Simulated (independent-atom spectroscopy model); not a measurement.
**X-ray fluorescence of CsNbN₂**

Material: CsNbN₂, density 4.684 g/cm³ (from a DFT-relaxed cell). Simulated primary fluorescence of a thick homogeneous sample (Sherman equation, xraylib cascade cross sections); no secondary enhancement or detector response. Only a fixed set of main lines is modelled (Kα, Kβ; from Sc Lℓ, Lη, Lα, Lβ1-4,6,15, Lγ1-3; from Gd Mα and Mβ, which are rough), and Siegbahn partners within 80 eV are merged at their weighted mean. Lines under 1 keV or 0.3 % are left out.

Conditions: 12 keV photons, incidence 30°, take-off 60° from the surface.

```tsv
energy (keV)	assignment	relative intensity	depth (μm)
2.166	Nb Lα1,2	6.5	1.3
2.257	Nb Lβ1	2.5	1.4
2.329	Nb Lβ3,4	1.3	1.5
3.795	Cs Lℓ	3.0	2.4
4.142	Cs Lη	1.5	2.9
4.285	Cs Lα1,2	100.0	3.1
4.620	Cs Lβ1	65.6	3.6
4.690	Cs Lβ3,4	31.5	3.7
4.781	Cs Lβ6	1.0	3.8
4.935	Cs Lβ2,15	20.0	4.1
5.281	Cs Lγ1	8.7	3.1
5.549	Cs Lγ2,3	5.5	2.9
```

The depth is the 1/e sampling depth of each line in this geometry.

No peak is listed for N: its lines are not excited, lie outside the range or fall under the cut.
